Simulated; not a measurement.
# LiGaH8N4 — Ga-69 NMR of the central transition

Cell: a Materials Project structure (computed, not necessarily an observed phase).

```xyz
28
Lattice="6.1912 0.0000 0.0000 0.0000 7.9848 0.0000 -1.6092 0.0000 6.4014" Properties=species:S:1:pos:R:3 pbc="T T T"
Li    1.2252    0.3439    3.8209
Li    3.3568    4.3363    2.5805
Ga    4.2203    6.5977    4.0664
Ga    0.3617    2.6053    2.3349
H    -0.0139    6.8727    5.5520
H     4.5959    2.8803    0.8494
H     0.3571    5.8686    4.3411
H     4.2249    1.8762    2.0603
H     3.4092    6.9205    1.7197
H     1.1728    2.9281    4.6817
H     4.9845    6.4489    1.6724
H    -0.4025    2.4565    4.7290
H     2.9412    7.9529    5.6841
H     1.6408    3.9604    0.7173
H     3.6746    0.9727    4.6477
H     0.9074    4.9651    1.7537
H     2.5247    5.1462    5.1884
H     2.0573    1.1538    1.2129
H     3.9702    4.4552    5.3815
H     0.6118    0.4628    1.0199
N    -0.0957    6.7660    4.5361
N     4.6777    2.7736    1.8653
N     4.0943    6.3070    2.1598
N     0.4876    2.3145    4.2416
N     3.1472    0.0931    4.6891
N     1.4347    4.0855    1.7123
N     3.3924    4.9325    4.6837
N     1.1896    0.9401    1.7177
```

Sites (sets of like atoms) are named by element and the number of their first atom in this list.

Computed with an electronic-structure code: DFT, PBE, plane waves and PAW, scalar-relativistic, 420 eV cutoff, Γ-centred 5×4×5 k-points, Fermi–Dirac smearing 0.02 eV.

Ga-69 has I = 3/2 and Q = 171.0 mb (Pyykkö 2018); at 9.4 T its Larmor frequency is ν₀ = 96.3 MHz. Only the quadrupole interaction is simulated: positions count from each site's isotropic chemical shift, and shift anisotropy, dipolar and J coupling are left out.

Problem. Give C_Q, η, the quadrupolar product P_Q = |C_Q|(1 + η²/3)^½, the second-order isotropic shift and the breadth of the pattern (static powder) for each Ga site.

Solution. 

| site | first shell | C_Q (MHz) | η | P_Q (MHz) | δ_QIS (ppm) | breadth (kHz) |
| --- | --- | --- | --- | --- | --- | --- |
| Ga | 4 N at 1.93–1.96 Å | -6.65 | 0.75 | 7.25 | -142 | 101 |

δ_QIS = −(ν_Q²/30ν₀²)[I(I+1) − 3/4](1 + η²/3) × 10⁶ ppm with ν_Q = 3|C_Q|/[2I(2I−1)]; it falls as 1/B₀² in ppm, and the breadth as 1/B₀ in kHz.

The run took 94 s of wall time (94 s of CPU time) and 0.98 GiB at its peak, on 1 thread of Intel Xeon Platinum 8375C CPU @ 2.90GHz (Ice Lake) (x86_64; 48 cores open to the job, memory cap 2.5 GiB, no GPU), a shared host with a load of 0.5 a core.
